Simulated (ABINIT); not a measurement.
# Nb (Im-3m) in ABINIT: further runs

Aim: see how the results for Nb move with the level of theory and the settings. Levels: LDA, PBE, PBEsol+D3(BJ). Tasks: equation of state.

Program: ABINIT 10.8.3 (patched build). These are calculated values, not measurements. Logs are shortened: lines on timing, memory, paths and dates and some standing lists are left out, and cuts for length are marked. The log counts tension as positive stress, the text compression.

**Measured values to compare with.**

From “Pressure effects on the electronic structure and superconductivity of (TaNb)0.67(HfZrTi)0.33 high entropy alloy”, 2019, arxiv:1910.08312, for a bulk crystal of Nb: bulk modulus 169 GPa.

How close the calculation comes is told below.

## (1) The crystal as given

It takes space group Im-3m (No. 229, cubic). The conventional cell has a = 3.328 Å, b = 3.328 Å, c = 3.328 Å, α = 90.00°, β = 90.00°, γ = 90.00°. Nb (site symmetry m-3m) has 8 Nb at 2.88 Å as nearest neighbours.

## (2) Equation of state, LDA, spin-orbit coupling, no magnetisation

Input file run.abi:

```
# Datasets: one volume each
ndtset 7
getwfk -1
scalecart1 3*0.9795861087
scalecart2 3*0.9864848297
scalecart3 3*0.9932883884
scalecart4 3*1.0000000000
scalecart5 3*1.0066227096
scalecart6 3*1.0131594038
scalecart7 3*1.0196128224

# Pseudopotentials
pp_dirpath "./"
pseudos "Nb.LDA_PW-JTH.xml"

# Structure
acell 2.8820459413 2.8820459413 2.8820459413 Angstrom
rprim
    -0.5773502692     0.5773502692     0.5773502692
     0.5773502692    -0.5773502692     0.5773502692
     0.5773502692     0.5773502692    -0.5773502692
ntypat 1
znucl 41
natom 1
typat 1
xred
     0.0000000000     0.0000000000     0.0000000000

# Plane-wave basis
ecut 15.0
pawecutdg 30.0

# k points
kptopt 4
ngkpt 11 11 11
nshiftk 1
shiftk 0.0 0.0 0.0

# Exchange and correlation
ixc 7

# Bands and occupations
nband 22
occopt 3
tsmear 0.00183747

# Spin
nspinor 2
nspden 1
pawspnorb 1

# SCF cycle
nstep 100
tolvrs 1.0e-9

# Output
iomode 3
prtwf 1
prtden 0
prteig 0
prtebands 0
enunit 1
```

Potentials or basis: JTH PAW LDA v2.0.

Launch:

```
abinit run.abi > log 2>&1
```

run.abo:

```text
.Version 10.8.3 of ABINIT
 DATASET    1 : space group I4 3 2 (#211); Bravais cI (body-center cubic)
================================================================================
 Values of the parameters that define the memory need for DATASET  1.
     intxc =       0    ionmov =       0      iscf =      17    lmnmax =      18
     lnmax =       6     mgfft =      20  mpssoang =       3    mqgrid =    3001
     natom =       1  nloc_mem =       2    nspden =       1   nspinor =       2
    nsppol =       1      nsym =      24    n1xccc =       1    ntypat =       1
    occopt =       3   xclevel =       1
       mpw =         335          nfft =        8000          nkpt =          66
 PAW method is used; the additional fine FFT grid is defined by:
   mgfftf=        30    nfftf =     27000
================================================================================
================================================================================
[... 71 lines left out ...]
 DATASET    7 : space group I4 3 2 (#211); Bravais cI (body-center cubic)
================================================================================
 Values of the parameters that define the memory need for DATASET  7.
     intxc =       0    ionmov =       0      iscf =      17    lmnmax =      18
     lnmax =       6     mgfft =      20  mpssoang =       3    mqgrid =    3001
     natom =       1  nloc_mem =       2    nspden =       1   nspinor =       2
    nsppol =       1      nsym =      24    n1xccc =       1    ntypat =       1
    occopt =       3   xclevel =       1
       mpw =         374          nfft =        8000          nkpt =          66
 PAW method is used; the additional fine FFT grid is defined by:
   mgfftf=        30    nfftf =     27000
================================================================================
================================================================================

--------------------------------------------------------------------------------
------------- Echo of variables that govern the present computation ------------
--------------------------------------------------------------------------------
 -outvars: echo values of preprocessed input variables --------
            acell      5.4462775113E+00  5.4462775113E+00  5.4462775113E+00 Bohr
              amu      9.29063800E+01
             ecut      1.50000000E+01 Hartree
           enunit           1
           getwfk          -1
                       outvar_i_n : Printing only first  50 k-points.
              ixc           7
           jdtset        1    2    3    4    5    6    7
                       outvar_i_n : Printing only first  50 k-points.
           kptopt           4
         kptrlatt       11    0    0      0   11    0      0    0   11
          kptrlen1     5.86860757E+01
          kptrlen2     5.90993716E+01
          kptrlen3     5.95069663E+01
          kptrlen4     5.99090526E+01
          kptrlen5     6.03058129E+01
          kptrlen6     6.06974200E+01
          kptrlen7     6.10840382E+01
            natom           1
            nband          22
           ndtset           7
            ngfft          20      20      20
          ngfftdg          30      30      30
             nkpt          66
          nspinor           2
            nstep         100
             nsym          24
           ntypat           1
                       prtocc : prtvol=0, do not print more k-points.
           occopt           3
        pawcpxocc           2
        pawecutdg      3.00000000E+01 Hartree
        pawspnorb           1
           prtden           0
        prtebands           0
           prteig           0
            rprim1    -5.6556430356E-01  5.6556430356E-01  5.6556430356E-01
                       5.6556430356E-01 -5.6556430356E-01  5.6556430356E-01
                       5.6556430356E-01  5.6556430356E-01 -5.6556430356E-01
            rprim2    -5.6954728199E-01  5.6954728199E-01  5.6954728199E-01
                       5.6954728199E-01 -5.6954728199E-01  5.6954728199E-01
                       5.6954728199E-01  5.6954728199E-01 -5.6954728199E-01
            rprim3    -5.7347531844E-01  5.7347531844E-01  5.7347531844E-01
                       5.7347531844E-01 -5.7347531844E-01  5.7347531844E-01
                       5.7347531844E-01  5.7347531844E-01 -5.7347531844E-01
            rprim4    -5.7735026920E-01  5.7735026920E-01  5.7735026920E-01
                       5.7735026920E-01 -5.7735026920E-01  5.7735026920E-01
                       5.7735026920E-01  5.7735026920E-01 -5.7735026920E-01
            rprim5    -5.8117389237E-01  5.8117389237E-01  5.8117389237E-01
                       5.8117389237E-01 -5.8117389237E-01  5.8117389237E-01
                       5.8117389237E-01  5.8117389237E-01 -5.8117389237E-01
            rprim6    -5.8494785453E-01  5.8494785453E-01  5.8494785453E-01
                       5.8494785453E-01 -5.8494785453E-01  5.8494785453E-01
                       5.8494785453E-01  5.8494785453E-01 -5.8494785453E-01
            rprim7    -5.8867373749E-01  5.8867373749E-01  5.8867373749E-01
                       5.8867373749E-01 -5.8867373749E-01  5.8867373749E-01
                       5.8867373749E-01  5.8867373749E-01 -5.8867373749E-01
          spgroup         211
           tolvrs      1.00000000E-09
           tsmear      1.83747000E-03 Hartree
            typat      1
           useylm           1
                       outvars : Printing only first  50 k-points.
            znucl       41.00000

================================================================================

 chkinp: Checking input parameters for consistency, jdtset=   1.

 chkinp: Checking input parameters for consistency, jdtset=   2.

 chkinp: Checking input parameters for consistency, jdtset=   3.

 chkinp: Checking input parameters for consistency, jdtset=   4.
[... 39 lines left out ...]
 getcut : COMMENT -
  Note that boxcut > 2.2 ; recall that boxcut=Gcut(box)/Gcut(sphere) = 2
  is sufficient for exact treatment of convolution.
  Such a large boxcut is a waste : you could raise ecut
  e.g. ecut=   39.009241 Hartrees makes boxcut=2

--- Pseudopotential description ------------------------------------------------
- pspini: atom type   1  psp file is ./Nb.LDA_PW-JTH.xml
 Pseudopotential format is: paw10
 basis_size (lnmax)=  6 (lmn_size= 18), orbitals=   0   0   1   1   2   2
 Spheres core radius: rc_sph= 2.22094190
 Shapefunction is BESSEL type: shapef(r,l)=aa(1,l)*jl(q(1,l)*r)+aa(2,l)*jl(q(2,l)*r)
 Radius for shape functions =  1.90969629
 Compensation charge density is not taken into account in XC energy/potential

   2.00986716E+02                                ecore*ucvol(ha*bohr**3)
--------------------------------------------------------------------------------

================================================================================

--- !BeginCycle
iteration_state: {dtset: 1, }
solver: {iscf: 17, nstep: 100, nline: 4, wfoptalg: 10, }
tolerances: {tolvrs: 1.00E-09, }
...

     iter   Etot(hartree)      deltaE(h)  residm     nres2
 ETOT  1  -57.613135546107    -5.761E+01 8.489E-01 4.172E+00
 ETOT  2  -57.727480990490    -1.143E-01 3.169E-02 4.906E-01
 ETOT  3  -57.726925295913     5.557E-04 4.555E-02 1.002E-01
 ETOT  4  -57.726944364392    -1.907E-05 1.257E-02 6.160E-04
 ETOT  5  -57.726944178712     1.857E-07 1.806E-03 4.581E-05
 ETOT  6  -57.726944280200    -1.015E-07 9.656E-04 1.212E-06
 ETOT  7  -57.726944283083    -2.883E-09 8.445E-04 3.945E-09
 ETOT  8  -57.726944283008     7.495E-11 5.279E-04 3.007E-09
 ETOT  9  -57.726944283023    -1.455E-11 7.966E-04 5.022E-11
[... 1169 lines left out ...]
 Cartesian components of stress tensor (hartree/bohr^3)
  sigma(1 1)=  6.94691940E-04  sigma(3 2)=  0.00000000E+00
  sigma(2 2)=  6.94691940E-04  sigma(3 1)=  0.00000000E+00
  sigma(3 3)=  6.94691940E-04  sigma(2 1)=  0.00000000E+00

-Cartesian components of stress tensor (GPa)         [Pressure= -2.0439E+01 GPa]
- sigma(1 1)=  2.04385425E+01  sigma(3 2)=  0.00000000E+00
- sigma(2 2)=  2.04385425E+01  sigma(3 1)=  0.00000000E+00
- sigma(3 3)=  2.04385425E+01  sigma(2 1)=  0.00000000E+00

== END DATASET(S) ==============================================================
================================================================================

 -outvars: echo values of variables after computation  --------
            acell      5.4462775113E+00  5.4462775113E+00  5.4462775113E+00 Bohr
           etotal1    -5.7726944283E+01
           etotal2    -5.7726672937E+01
           etotal3    -5.7726091170E+01
           etotal4    -5.7725245199E+01
           etotal5    -5.7724144546E+01
           etotal6    -5.7722815131E+01
           etotal7    -5.7721280747E+01
            fcart1    -0.0000000000E+00 -0.0000000000E+00 -0.0000000000E+00
            fcart2    -0.0000000000E+00 -0.0000000000E+00 -0.0000000000E+00
            fcart3    -0.0000000000E+00 -0.0000000000E+00 -0.0000000000E+00
            fcart4    -0.0000000000E+00 -0.0000000000E+00 -0.0000000000E+00
            fcart5    -0.0000000000E+00 -0.0000000000E+00 -0.0000000000E+00
            fcart6    -0.0000000000E+00 -0.0000000000E+00 -0.0000000000E+00
            fcart7    -0.0000000000E+00 -0.0000000000E+00 -0.0000000000E+00
            rprim1    -5.6556430356E-01  5.6556430356E-01  5.6556430356E-01
                       5.6556430356E-01 -5.6556430356E-01  5.6556430356E-01
                       5.6556430356E-01  5.6556430356E-01 -5.6556430356E-01
            rprim2    -5.6954728199E-01  5.6954728199E-01  5.6954728199E-01
                       5.6954728199E-01 -5.6954728199E-01  5.6954728199E-01
                       5.6954728199E-01  5.6954728199E-01 -5.6954728199E-01
            rprim3    -5.7347531844E-01  5.7347531844E-01  5.7347531844E-01
                       5.7347531844E-01 -5.7347531844E-01  5.7347531844E-01
[... 9 lines left out ...]
                       5.8494785453E-01  5.8494785453E-01 -5.8494785453E-01
            rprim7    -5.8867373749E-01  5.8867373749E-01  5.8867373749E-01
                       5.8867373749E-01 -5.8867373749E-01  5.8867373749E-01
                       5.8867373749E-01  5.8867373749E-01 -5.8867373749E-01
           strten1     9.4428582126E-05  9.4428582126E-05  9.4428582126E-05
                       0.0000000000E+00  0.0000000000E+00  0.0000000000E+00
           strten2     2.1737872825E-04  2.1737872825E-04  2.1737872825E-04
                       0.0000000000E+00  0.0000000000E+00  0.0000000000E+00
           strten3     3.3111068487E-04  3.3111068487E-04  3.3111068487E-04
                       0.0000000000E+00  0.0000000000E+00  0.0000000000E+00
           strten4     4.3495712549E-04  4.3495712549E-04  4.3495712549E-04
                       0.0000000000E+00  0.0000000000E+00  0.0000000000E+00
           strten5     5.3005738700E-04  5.3005738700E-04  5.3005738700E-04
                       0.0000000000E+00  0.0000000000E+00  0.0000000000E+00
           strten6     6.1652700660E-04  6.1652700660E-04  6.1652700660E-04
                       0.0000000000E+00  0.0000000000E+00  0.0000000000E+00
           strten7     6.9469193990E-04  6.9469193990E-04  6.9469193990E-04
                       0.0000000000E+00  0.0000000000E+00  0.0000000000E+00
 Calculation completed.
```

Wall time 2.2 min (1 thread of Arm Neoverse V1, shared host); peak memory 0.13 GiB.

Results:

* Equilibrium volume: 17.20 Å³/atom (rough: see the caveat)
* Bulk modulus: 189 GPa (rough)

Energy against volume, from the lowest point:
```csv
volume (Å³/atom),energy (meV/atom)
17.322,0.00
17.691,7.38
18.060,23.21
18.428,46.23
18.797,76.18
19.165,112.36
19.534,154.11
```

Caveat: the cutoff is too short for stress, so the log's stress isn't used; pressures at fixed basis lie under the slope of the energies; the minimum lies near or beyond the end of the volumes run.

## (3) Equation of state, PBE

Input file run.abi:

```
# Datasets: one volume each
ndtset 7
getwfk -1
scalecart1 3*0.9795861087
scalecart2 3*0.9864848297
scalecart3 3*0.9932883884
scalecart4 3*1.0000000000
scalecart5 3*1.0066227096
scalecart6 3*1.0131594038
scalecart7 3*1.0196128224

# Pseudopotentials
pp_dirpath "./"
pseudos "Nb.upf"

# Structure
acell 3*1.0
rprim
    -3.1444097851     3.1444097851     3.1444097851
     3.1444097851    -3.1444097851     3.1444097851
     3.1444097851     3.1444097851    -3.1444097851
ntypat 1
znucl 41
natom 1
typat 1
xred
     0.0000000000     0.0000000000     0.0000000000

# Plane-wave basis
ecut 1115.666836 eV

# k points
kptopt 1
ngkpt 11 11 11
nshiftk 1
shiftk 0.0 0.0 0.0

# Exchange and correlation
ixc 11

# Bands and occupations
nband 11
occopt 3
tsmear 0.05 eV

# SCF cycle
nstep 100
tolvrs 1.0e-10

# Output
iomode 3
prtwf 1
prtden 0
prteig 0
prtebands 0
```

Potentials or basis: PseudoDojo NC SR PBE v0.5 standard.

Launch:

```
abinit run.abi > log 2>&1
```

Wall time 1.9 min (1 thread of Arm Neoverse V1, shared host); peak memory 0.11 GiB.

It converged, with:

```
Equilibrium volume                      : 18.23 Å³/atom
Bulk modulus                            : 171 GPa
Pressure derivative of the bulk modulus : 3.3
```

Energy against volume, from the lowest point:
| volume (Å³/atom) | energy (meV/atom) |
| --- | --- |
| 17.322 | 24.93 |
| 17.691 | 7.96 |
| 18.060 | 0.00 |
| 18.428 | 0.36 |
| 18.797 | 8.34 |
| 19.165 | 23.30 |
| 19.534 | 44.60 |

Caveat: pressures at fixed basis lie under the slope of the energies.

## (4) Equation of state, PBEsol+D3(BJ)

Input file run.py:

```python
import json, os
import numpy as np
from ase.eos import EquationOfState
from ase.units import GPa
from ase.calculators.mixing import SumCalculator
from dftd3.ase import DFTD3
from ase.calculators.abinit import Abinit, AbinitProfile
from ase import Atoms

atoms = Atoms(['Nb'],
              cell=[[-1.66395, 1.66395, 1.66395], [1.66395, -1.66395, 1.66395], [1.66395, 1.66395, -1.66395]],
              scaled_positions=[[0.0, 0.0, 0.0]],
              pbc=True)

profile = AbinitProfile(command='abinit', pp_paths=[os.path.abspath('pseudos')])
params = dict(
    pps='pawxml', xc='PBE',
    ecut=435.3822,
    pawecutdg=870.7644,
    kptopt=1,
    ngkpt=[11, 11, 11],
    nshiftk=1,
    shiftk=[0.0, 0.0, 0.0],
    ixc=-116133,
    nband=11,
    occopt=3,
    tsmear=0.05,
    nstep=100,
    tolvrs=1e-09,
    prtwf=0,
    prtden=0,
)

cell0 = atoms.cell.copy()
volumes, energies = [], []
for i, x in enumerate([0.94, 0.96, 0.98, 1.0, 1.02, 1.04, 1.06]):
    atoms.set_cell(cell0 * x ** (1 / 3), scale_atoms=True)
    atoms.calc = SumCalculator([Abinit(profile=profile, directory=f'v{i}', **params), DFTD3(method='pbesol', damping='d3bj')])
    volumes.append(atoms.get_volume() / len(atoms))
    dft, disp = atoms.calc.mixer.calcs
    energies.append((dft.get_property('free_energy', atoms) + disp.get_property('energy', atoms)) / len(atoms))
    print(f'{x:5.2f} {volumes[-1]:10.5f} A^3/atom {energies[-1]:14.6f} eV/atom', flush=True)
    json.dump(dict(volumes=volumes, energies=energies), open('results.json', 'w'))
v0, e0, b0 = EquationOfState(volumes, energies, eos='birchmurnaghan').fit()
print(f'V0 {v0:.4f} A^3/atom  E0 {e0:.6f} eV/atom  B0 {b0 / GPa:.2f} GPa')
```

Potentials or basis: JTH PAW PBE v2.0.

Launch:

```
python run.py
```

Run time: 55 s. Hardware: 1 thread of Arm Neoverse V1, shared host; peak memory 0.09 GiB.

It converged, with:

* Equilibrium volume: 16.91 Å³/atom (rough: see the caveat)
* Bulk modulus: 191 GPa (rough)

Energy against volume, from the lowest point:
```csv
volume (Å³/atom),energy (meV/atom)
17.322,0.00
17.691,14.01
18.060,36.74
18.428,65.51
18.797,101.93
19.165,143.28
19.534,190.85
```

Caveat: pressures at fixed basis lie under the slope of the energies; the minimum lies near or beyond the end of the volumes run; the log and the count of SCF iterations are those of the last ABINIT call alone; the PAW data sets were made with another functional, which shifts forces and pressure a little.

## (5) How close it comes

Step 3. A measured bulk modulus of Nb is 169 GPa (quoted in “Pressure effects on the electronic structure and superconductivity of (TaNb)0.67(HfZrTi)0.33 high entropy alloy”, 2019, arxiv:1910.08312); the calculated 171 GPa misses it by +1.4 %. The fit is for a static lattice scaled at fixed shape and fixed fractional positions.
